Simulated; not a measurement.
# CaCd2P2: an internal coordinate against the cell

Aim: map the energy of CaCd₂P₂ (P-3m1, No. 164; 5 atoms in the cell) over two coordinates, and find its wells, ridges and stiffness.

Method: DFT LDA, scalar-relativistic, plane waves, PAW.

17 further runs of the same task are left out: 17 set aside as unsound or not needed.

### 1 The starting structure

Symmetry: P-3m1, No. 164, trigonal system. Conventional cell: a = 4.277 Å, b = 4.277 Å, c = 7.031 Å, α = 90.00°, β = 90.00°, γ = 120.00°. Ca (site symmetry -3m) has 6 P at 2.99 Å as nearest neighbours. Cd (site symmetry 3m) has 4 P at 2.62 to 2.79 Å as nearest neighbours. P (site symmetry 3m) has 4 Cd at 2.62 to 2.79 Å and 3 Ca at 2.99 Å as nearest neighbours.

Coordinates:

```cif
data_structure
_symmetry_space_group_name_H-M 'P 1'
_symmetry_Int_Tables_number 1
_cell_length_a 4.2770
_cell_length_b 4.2770
_cell_length_c 7.0310
_cell_angle_alpha 90.000
_cell_angle_beta 90.000
_cell_angle_gamma 120.000
_cell_volume 111.38
loop_
_atom_site_label
_atom_site_type_symbol
_atom_site_fract_x
_atom_site_fract_y
_atom_site_fract_z
_atom_site_occupancy
Ca1 Ca 0.00000 0.00000 0.00000 1
Cd1 Cd 0.33333 0.66667 0.63690 1
Cd2 Cd 0.66667 0.33333 0.36310 1
P1 P 0.33333 0.66667 0.24050 1
P2 P 0.66667 0.33333 0.75950 1
```

The structure comes from the Crystallography Open Database.

### 2 A first look at the start

File input.yaml:

```yaml
crystal:
  lattice:
    - [4.2769997177, 0.0, 0.0]
    - [-2.1384998588, 3.7039904075, 0.0]
    - [0.0, 0.0, 7.031]
  atoms:
    - { symbol: Ca, position: [0.0, 0.0, 0.0] }
    - { symbol: Cd, position: [0.3333333333, 0.6666666667, 0.6369] }
    - { symbol: Cd, position: [0.6666666667, 0.3333333333, 0.3631] }
    - { symbol: P, position: [0.3333333333, 0.6666666667, 0.2405] }
    - { symbol: P, position: [0.6666666667, 0.3333333333, 0.7595] }
basis:
  ecutwfc: 420
kpoints:
  mp_grid: { grid: [6, 6, 4] }
hamiltonian:
  xc: lda
scf:
  occupations: { method: gaussian, width: 0.1 }
output:
  forces: true
  stress: true
  eigenvalues: true
```

Command:

```bash
$ dft run input.yaml --threads 1 --pin off --max-ram 2048MiB --backend cpu --events-out ev --progress --plain --runs-dir out
```

The program printed, shortened:

```text
Warning: RAYON_NUM_THREADS=1 ignored (pool sized by the plan → 1); use --threads N
[...]
Pseudopotentials: kind: paw
Pseudopotential: Ca, paw, valence charge 10, recommended cutoff 420 eV (normal), Ca.paw
Pseudopotential: Cd, paw, valence charge 20, recommended cutoff 420 eV (normal), Cd.paw
Pseudopotential: P, paw, valence charge 5, recommended cutoff 420 eV (normal), P.paw
Functional definition: SPW92
[...]
Crystal: 5 atoms, lattice volume = 111.385 Å³
Basis set: ecut = 420 eV, 2177 PW (Γ)
Bands: 36, of which v1, the nominal top of the filled ones, is band 30 counted from 1 (29 counted from 0)
Symmetry: 12 space group operations
Space group: P-3m1 (ITA 164), of the structure as read, at distance tolerance 4.8e-5 Å
[...]
SCF converged after 7 iterations
Free energy (F): -19463.288362 eV
[...]
E sigma→0 (E₀):  -19463.288362 eV
Fermi energy:    9.824022 eV
[...]
--- Forces (eV/Å), atoms counted from 1 ---
  atom   1  Ca    -0.00000000     0.00000000    -0.00000000
  atom   2  Cd    -0.00000000     0.00000000     0.02717293
  atom   3  Cd     0.00000000     0.00000000    -0.02717293
  atom   4  P     -0.00000000     0.00000000     0.08618846
  atom   5  P      0.00000000    -0.00000000    -0.08618846
[...]
--- Stress (GPa, compression-positive) ---
       -4.017792       0.000000      -0.000000
        0.000000      -4.017792      -0.000000
        0.000000      -0.000000      -4.032570
  P = ⅓ Tr σ = -4.0227 GPa (-40.227 kbar)
--- Band table (eV; the first three rows and the last of 24) ---
[...]
```

Wall time 3.4 s (1 thread of Intel Xeon Platinum 8375C at 2.90GHz (Ice Lake), shared host); peak memory 0.44 GiB.

From the probe: pressure -4.0 GPa, largest force 0.09 eV/Å, gap on this mesh 0.69 eV. The gap decides the next run's mesh: 9×9×4 points and a smearing of 0.02 eV.

[end of part 1 of 4]
